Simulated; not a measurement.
AlCu: moving Al off its site

AlCu, Pm-3m, a = 2.957 Å. The structure is a Materials Project entry; whether it is the stable form wasn't checked. The program: r2SCAN, PAW, 500 eV, Γ-centred 20×20×20 mesh on 2 atoms, Gaussian smearing 0.15 eV; no spin polarisation.

```
Al Cu
1.0
     2.95684    0.00000    0.00000
     0.00000    2.95684    0.00000
     0.00000    0.00000    2.95684
Al Cu
1 1
Direct
  0.00000 0.00000 0.00000
  0.50000 0.50000 0.50000
```

Atom 1 (Al) moves by x along the unit vector (0.577, 0.577, 0.577), with its periodic images; all else is held. y is the free energy of the cell over the start, F the force along the path summed over the moved atoms. Symmetry makes y even in x.

```tsv
x (Å)	y (meV)	F (eV/Å)
-0.200	99.9	1.04
-0.100	24.1	0.49
0.000	0.0	0.00
0.050	?	?
0.150	55.1	-0.75
0.175	75.7	-0.89
```

Question: Fit y = c2 x² + c4 x⁴ to the energies of the other rows, give the force constant, and predict energy and force of the missing row.

Answer: Least squares on the rows shown. y = 2385 x² + 2823 x⁴. The force constant is 2 c2 = 4.77 eV/Å² (for all images moving together, not for a lone atom). With two atoms in a cubic cell this is the optical mode at Γ (in a metal it hangs on mesh and smearing): ω = 521.5 √(2 c2/μ) = 262 cm⁻¹ for μ = 18.94 u. The force −dy/dx at the missing row is -0.24 eV/Å (computed -0.24). At x = 0.050 the fit asked for gives 6.0 meV. The run gave 6.0 meV, the same to the digits shown.

Timing: 6 of the runs behind this (r2SCAN single point; inputs of 2 atoms) needed 24 s to 1.8 min of wall time each (median 98 s), on one thread of Intel Xeon at 2.5 GHz (Skylake/Cascade Lake). Launch command: `dft run input.yaml --threads 1 --pin off --max-ram 2560MiB --backend cpu --events-out ev --progress --plain --runs-dir out`. The hosts were shared, so the times are rough. The program was a development build.
